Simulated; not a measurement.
ZrO2: single point with PBE

The system is ZrO2.

```
CELL_PARAMETERS angstrom
5.14870 0.00000 0.00000
0.00000 5.20230 0.00000
-0.84776 0.00000 5.25516
ATOMIC_POSITIONS crystal
Zr 0.27620 0.46030 0.70900
Zr 0.72380 0.96030 0.79100
Zr 0.72380 0.53970 0.29100
Zr 0.27620 0.03970 0.20900
O 0.06940 0.16850 0.84630
O 0.93060 0.66850 0.65370
O 0.93060 0.83150 0.15370
O 0.06940 0.33150 0.34630
O 0.44900 0.74410 0.97920
O 0.55100 0.24410 0.52080
O 0.55100 0.25590 0.02080
O 0.44900 0.75590 0.47920
```

```yaml
Program: an electronic-structure code
Task: single point
Functional: PBE
Potentials_or_basis: built-in PAW
Cutoff: 250 eV
Density_cutoff: 1000 eV
k_mesh: 5 × 5 × 5
Occupations: fermi-dirac, width 0.05 eV
Spin: no spin polarisation
```

| Item | Value |
| --- | --- |
| Pressure | 0.8 GPa |
| Largest force | 0.304 eV/Å |
| Band gap on the k mesh | 3.69 eV, indirect (least direct gap 3.72 eV) |

Forces on the atoms (eV/Å):
```
Zr  -0.277 -0.092 -0.033
Zr   0.277 -0.092  0.033
Zr   0.277  0.092  0.033
Zr  -0.277  0.092 -0.033
O   -0.150  0.013 -0.130
O    0.150  0.013  0.130
O    0.150 -0.013  0.130
O   -0.150 -0.013 -0.130
O   -0.193 -0.037 -0.232
O    0.193 -0.037  0.232
O    0.193  0.037  0.232
O   -0.193  0.037 -0.232
```

Stress tensor (GPa, compression positive):
```
 0.95  0.00 -0.15
 0.00  0.36  0.00
-0.15  0.00  0.96
```

Levels at points of the mesh, in eV from the valence-band top:
```csv
k point,band 45,band 46,band 47,band 48,band 49,band 50,band 51,band 52
"(0.00, 0.00, 0.00)",-0.58,-0.55,-0.18,0.00,4.02,4.35,4.66,4.91
```

It took 4.3 s on 2 threads of Arm Neoverse V2 (shared host), peak memory 0.42 GiB.

The gap isn't set beside the measured one, since this odd mesh misses points on the zone boundary.

Caveat: odd divisions of the mesh miss points on the zone boundary, where band edges often lie, so the gap on the mesh can be too wide; the pressure holds a Pulay correction of +75.4 GPa for the finite cutoff; the cutoff lies under the one recommended for these potentials.
